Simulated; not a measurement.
# SiC with Ba replacing C: what each run costs

SiC with Ba replacing C, cell charge -2. Cell: 48 atoms, space group P3m1, a = 6.190 Å, b = 6.190 Å, c = 15.170 Å, α = 90.00°, β = 90.00°, γ = 120.00°.

All runs are DFT with the program on 1 thread of Arm Neoverse V1 (aarch64; 8 cores open to the job, memory cap 3.0 GiB, no GPU), a shared host.

**Question.** Rank the runs by wall time, shortest first.
A. single point at relaxed positions, r2SCAN, 500 eV, 4×4×2 k-points, smearing 0.01 eV
B. relaxation of the ions, PBE, 420 eV, 4×4×2 k-points, smearing 0.01 eV
C. single point, PBE, 420 eV, 4×4×2 k-points, smearing 0.01 eV

**Answer.** C (2 min, 1.1 GiB), A (3.8 min, 2 GiB), B (9.9 min, 1.2 GiB).
